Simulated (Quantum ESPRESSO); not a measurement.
The system is Sb2Au.

```
Au Sb
1.0
     0.00000    3.32800    3.32800
     3.32800    0.00000    3.32800
     3.32800    3.32800    0.00000
Au Sb
1 2
Direct
  0.00000 0.00000 0.00000
  0.75000 0.75000 0.75000
  0.25000 0.25000 0.25000
```

* Program: Quantum ESPRESSO 7.5
* Task: single point
* Functional: PBE
* Potentials or basis: SSSP 1.3 efficiency PBE
* Cutoff: 816 eV
* Density cutoff: 5987 eV
* k mesh: 7 × 7 × 7
* Occupations: fermi-dirac, width 0.05 eV
* Spin: no spin polarisation

On this cell: pressure 9.2 GPa; largest force zero by symmetry; band gap on the k mesh none (metal or under the smearing width).

The same run follows on a disturbed copy (atoms moved at random, drawn with an rms of 0.05 Å):

```
CELL_PARAMETERS angstrom
0.00000 3.32800 3.32800
3.32800 0.00000 3.32800
3.32800 3.32800 0.00000
ATOMIC_POSITIONS crystal
Au 0.00084 0.00497 0.99312
Sb 0.74537 0.76499 0.74003
Sb 0.23941 0.26273 0.25295
```

Problem. What does the disturbed cell give?

Solution. The energy (extrapolated to zero smearing) moves by +3.0 meV/atom; pressure 9.3 GPa; largest force 0.239 eV/Å; band gap on the k mesh none (metal or under the smearing width).

Forces on the atoms (eV/Å):
```
Au   0.175 -0.064  0.003
Sb   0.040  0.114 -0.092
Sb  -0.215 -0.050  0.090
```

Stress tensor (GPa, compression positive):
```
 9.27  0.12 -0.12
 0.12  9.28 -0.19
-0.12 -0.19  9.29
```

Of two timed runs behind this (PBE single point; inputs of 3 atoms), the shorter needed 70 s of wall time and the longer 8.4 min, on one thread of Arm Neoverse V1. Launch command: `OMP_NUM_THREADS=1 pw.x -in pw.in > pw.out`. The hosts were shared, so the times are rough.
